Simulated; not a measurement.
# HgF: strain and displacement

```yaml
crystal:
  lattice:
    - [-1.83000, 1.83000, 5.45000]
    - [1.83000, -1.83000, 5.45000]
    - [1.83000, 1.83000, -5.45000]
  atoms:
    - { symbol: Hg, position: [0.11100, 0.11100, 0.00000] }
    - { symbol: Hg, position: [0.88900, 0.88900, 0.00000] }
    - { symbol: F, position: [0.32300, 0.32300, 0.00000] }
    - { symbol: F, position: [0.67700, 0.67700, 0.00000] }
```

Atoms are numbered in the order listed.

The geometry is COD entry 9008977, unchecked; take it as a test cell.

Spin–orbit coupling is left out, though it moves levels of the heavy atoms by tenths of an eV or more.

Computed with an electronic-structure code, DFT, PBEsol, all-electron LAPW, scalar-relativistic.

Sampling and basis: a Γ-centred 10×10×10 k mesh, Fermi–Dirac smearing of 0.02 eV, basis error target 1 meV/atom, no spin polarisation.

The unchanged cell is at -0.52 GPa.

x, y and z are the Cartesian axes of the cell as listed; fractional coordinates follow a strain, and an engineering shear is twice the off-diagonal strain component.

(1) With this change (equal xy, yz and zx engineering shear strains of -2 %), what becomes of the energy and stress and forces and gap?

With equal xy, yz and zx engineering shear strains of -1 %: energy change under 1 meV/atom; stress change (xx, yy, zz, yz, xz, xy) 0.01, 0.01, 0.01, 0.16, 0.16, 0.13 GPa, compression positive; change of the force on Hg1 (-0.021, -0.021, -0.002) eV/Å; gap on the k mesh 1.31 → 1.31 eV.

(2) With this change (equal xy, yz and zx engineering shear strains of +1 %), what becomes of the energy and stress and forces and gap?

(3) With this change (equal xy, yz and zx engineering shear strains of +2 %), what becomes of the energy and stress and forces and gap?

Results:

(1) Energy change +1 meV/atom; stress change (xx, yy, zz, yz, xz, xy) 0.04, 0.04, 0.02, 0.32, 0.32, 0.27 GPa, compression positive; change of the force on Hg1 (-0.043, -0.043, -0.008) eV/Å; gap on the k mesh 1.31 → 1.31 eV.

(2) Energy change under 1 meV/atom; stress change (xx, yy, zz, yz, xz, xy) 0.01, 0.01, 0.01, -0.15, -0.15, -0.12 GPa, compression positive; change of the force on Hg1 (0.020, 0.020, -0.002) eV/Å; gap on the k mesh 1.31 → 1.31 eV.

(3) Energy change under 1 meV/atom; stress change (xx, yy, zz, yz, xz, xy) 0.04, 0.04, 0.02, -0.28, -0.28, -0.22 GPa, compression positive; change of the force on Hg1 (0.038, 0.038, -0.008) eV/Å; gap on the k mesh 1.31 → 1.31 eV.

Timing: 5 timed runs behind this (inputs of 4 atoms) needed 4.4 to 5.8 min of wall time each (median 4.5 min), on one thread of Arm Neoverse V2 or Intel Xeon 6975P-C (Granite Rapids). Launch command: `dft run input.yaml --threads 1 --pin off --max-ram 4096MiB --backend cpu --events-out ev --progress --plain --runs-dir out`. The hosts were shared, and the program was a development build.
